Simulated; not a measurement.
# HfTe2 under changes of volume

One of the cells (32.358 Å³/atom); the others are scaled copies at fixed shape and fractional positions:

```
CELL_PARAMETERS angstrom
3.99240 0.00000 0.00000
-1.99620 3.45752 0.00000
0.00000 0.00000 7.03236
ATOMIC_POSITIONS crystal
Hf 0.00000 0.00000 0.00000
Te 0.66667 0.33333 0.75270
Te 0.33333 0.66667 0.24730
```

The cell is a database's computed one.

- Program: an electronic-structure code
- Functional: PBE
- Potentials or basis: all-electron LAPW, scalar-relativistic
- Basis error allowed: 0.001 eV/atom
- k mesh: 8 × 8 × 4
- Occupations: fermi-dirac, width 0.05 eV
- Spin: no spin polarisation

| volume (Å³/atom) | energy over the lowest point (meV/atom) | pressure (GPa) | largest force (eV/Å) |
| --- | --- | --- | --- |
| 30.416 | 33.32 | 4.9 | 0.922 |
| 31.063 | 16.54 | 3.4 | 0.673 |
| 31.711 | 5.75 | 2.0 | 0.440 |
| 32.358 | ? | ? | ? |
| 33.005 | 0.00 | -0.5 | 0.021 |
| 33.652 | 4.03 | -1.5 | 0.168 |
| 34.299 | 12.03 | -2.4 | 0.346 |

Question: What does the run at 32.358 Å³/atom give?

Answer: Energy over the lowest point 0.41 meV/atom; pressure 0.7 GPa; largest force 0.223 eV/Å.

Worked out: A Birch-Murnaghan fit of order 3 (a polynomial in V^(-2/3)) to the other rows has its minimum at 32.74 Å³/atom with B0 = V·E''(V) = 58 GPa and B' = 4.1 at fixed shape and positions, which overstates the stiffness. It gives 0.43 meV/atom at 32.358 Å³/atom, against the run's 0.41, and -dE/dV = 0.7 GPa, against 0.7.

Energies are extrapolated to zero smearing.

Caveats: this functional lacks dispersion, which binds the layers, so the pressure and a relaxed spacing across them are unreliable.

The runs don't all hold the same shells in valence.

Time and hardware: 7 timed runs behind this (PBE single point; inputs of 3 atoms) took 6.7 to 7.8 s of wall time each (median 7 s), on 2 threads of AMD EPYC 9R45 (Zen 5). Launch command: `dft run input.yaml --threads 2 --pin off --max-ram 5120MiB --backend cpu --events-out ev --progress --plain --runs-dir out`. The hosts were shared, so the times are rough. The program was a development build.
